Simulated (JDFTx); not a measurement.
Crystal: YS.

```xyz
2
Lattice="0.0000 2.7437 2.7437 2.7437 0.0000 2.7437 2.7437 2.7437 0.0000" Properties=species:S:1:pos:R:3 pbc="T T T"
Y     2.7437    2.7437    2.7437
S     0.0000    0.0000    0.0000
```

| Quantity | Value |
| --- | --- |
| Program | JDFTx 1.7.0 (patched build) |
| Task | single point |
| Functional | PBE |
| Potentials or basis | PseudoDojo-SR-PBE-0.5-standard |
| Cutoff | 980 eV |
| Density cutoff | 7837 eV |
| k mesh | 8 × 8 × 8 |
| Occupations | fermi-dirac, width 0.05 eV |
| Spin | no spin polarisation |

On this cell: pressure 2.4 GPa; largest force zero by symmetry; band gap on the k mesh none (metal or under the smearing width).

The same run follows on a disturbed copy (atoms moved at random, drawn with an rms of 0.05 Å):

```
CELL_PARAMETERS angstrom
0.00000 2.74365 2.74365
2.74365 0.00000 2.74365
2.74365 2.74365 0.00000
ATOMIC_POSITIONS crystal
Y 0.49795 0.50090 0.49032
S 0.99014 0.01013 0.00429
```

What does the disturbed cell give?

The energy (extrapolated to zero smearing) moves by +8.3 meV/atom; pressure 2.6 GPa; largest force 0.498 eV/Å; band gap on the k mesh none (metal or under the smearing width).

Forces in eV/Å, atoms in the order of the input:
```
Y    0.481  0.126  0.029
S   -0.481 -0.125 -0.029
```

Stress tensor (GPa, compression positive):
```
 2.96 -0.03 -0.01
-0.03  2.40  0.00
-0.01  0.00  2.36
```

Caveats: the empty levels aren't tightly converged (some runs).

Run times: of two timed runs behind this (PBE single point; inputs of 2 atoms), the shorter needed 69 s of wall time and the longer 10 min, on one thread of Arm Neoverse V1. Launch command: `jdftx -c 1 -i YS.in -o YS.out`. The hosts were shared with other jobs.
